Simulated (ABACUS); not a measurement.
Runs of ABACUS 3.10.1 on Al. Symmetry: Fm-3m, No. 225, cubic system. The conventional cell has a = 4.050 Å, b = 4.050 Å, c = 4.050 Å, α = 90.00°, β = 90.00°, γ = 90.00°. Al (site symmetry m-3m) is surrounded by 12 Al at 2.86 Å. 

| task | level | potentials or basis | cell | k mesh | cutoff (eV) | orbital files | path | points for each segment of the path | SCF threshold on the density | eigensolver | mesh quality | gap on the mesh (eV) | pressure (GPa) |
| --- | --- | --- | --- | --- | --- | --- | --- | --- | --- | --- | --- | --- | --- |
| single point | BLYP | PseudoDojo NC SR 0.4.1 PBE standard, plane waves | as given | 9 × 9 × 9 | 558 | - | - | - | 1e-08 | dav | not flagged | none | 4.5 |
| relaxation of cell and atoms | HLE16 | PseudoDojo NC SR 0.5 PBE stringent, plane waves | relaxed | 9 × 9 × 9 | 558 | - | - | - | 1e-08 | dav | not flagged | none | 0.0 |
| single point | HLE16 | PseudoDojo NC SR 0.5 PBE stringent, plane waves | as given | 9 × 9 × 9 | 558 | - | - | - | 1e-08 | dav | not flagged | none | -24.7 |
| single point | MS2 | SG15 ONCV 1.2 PBE, plane waves | as given | 7 × 7 × 7 | 939 | - | - | - | 1e-08 | dav | coarse | none | 148.3 |
| single point | LDA | GBRV ultrasoft 1.5 LDA, plane waves | as given | 9 × 9 × 9 | 544 | - | - | - | 1e-08 | dav | not flagged | none | -3.5 |
| single point | PW91 | PseudoDojo NC SR 0.4.1 PBE standard, plane waves | as given | 9 × 9 × 9 | 558 | - | - | - | 1e-08 | dav | not flagged | none | (a) |

Alike in all rows: no spin polarisation; smearing fermi-dirac 0.05 eV.

**Question.** Estimate the missing entries.

**Answer.** (a) 0.4.

Caveats: some runs use coarse meshes; the potentials were made for another functional, which shifts forces and pressure (some runs); the potentials were made for a functional far from this one (some runs); so large a pressure means that the cell lies far from this level's equilibrium, or that cutoff or potentials fall short (some runs); the pressure on the cell as given is tens of GPa (some runs).

A gap of «none» marks a metal or a gap under the smearing width.

The runs don't all hold the same shells in valence.

Wall times: BLYP band structure, 0.87 s; PW91 band structure, 1.8 s; HLE16 band structure, 2 s; LDA band structure, 2.1 s; MS2 band structure, 17 s; HLE16 cell relaxation, 18 s. They ran on 4 MPI ranks of various Intel Xeon processors. Launch command of the longest: `OMP_NUM_THREADS=1 mpirun -np 4 abacus > log`. This isn't a like-for-like benchmark. The hosts were shared with other jobs, which can slow a run.
